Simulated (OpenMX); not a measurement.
The system is Cs.

```
CELL_PARAMETERS angstrom
0.00000 3.94834 3.94834
3.94834 0.00000 3.94834
3.94834 3.94834 0.00000
ATOMIC_POSITIONS crystal
Cs 0.00000 0.00000 0.00000
```

This isn't the form of Cs at room conditions, which is bcc.

| Quantity | Value |
| --- | --- |
| Program | OpenMX 3.8.5 |
| Task | single point |
| Functional | PBE |
| Potentials or basis | OpenMX 2013 PBE set, Cs12.0-s3p2d2, grid cutoff 300 Ry |
| k mesh | 7 × 7 × 7 |
| Occupations | fermi-dirac, width 0.05 eV |
| Spin | no spin polarisation |

On this cell: pressure -0.1 GPa; band gap on the k mesh none (metal or under the smearing width).

The same run follows on a disturbed copy (cell strained at random at fixed volume):

```xyz
1
Lattice="-0.0830 3.9092 3.9483 3.8928 -0.0613 3.9266 3.9027 3.8973 -0.0712" Properties=species:S:1:pos:R:3 pbc="T T T"
Cs    0.0231   -0.0018    0.0548
```

Problem. What changes?

Solution. The energy (extrapolated to zero smearing) moves by +1.1 meV/atom; pressure -0.1 GPa; band gap on the k mesh none (metal or under the smearing width).

Caveats: the basis of atomic orbitals isn't converged, which shifts pressures, moduli and gaps.

Run times: of two timed runs behind this (PBE single point), the shorter took 58 s of wall time and the longer 60 s, on one thread of Arm Neoverse V1. Launch command: `openmx Cs.dat -nt 1 > Cs.std`. The hosts were shared with other jobs, which can slow a run.
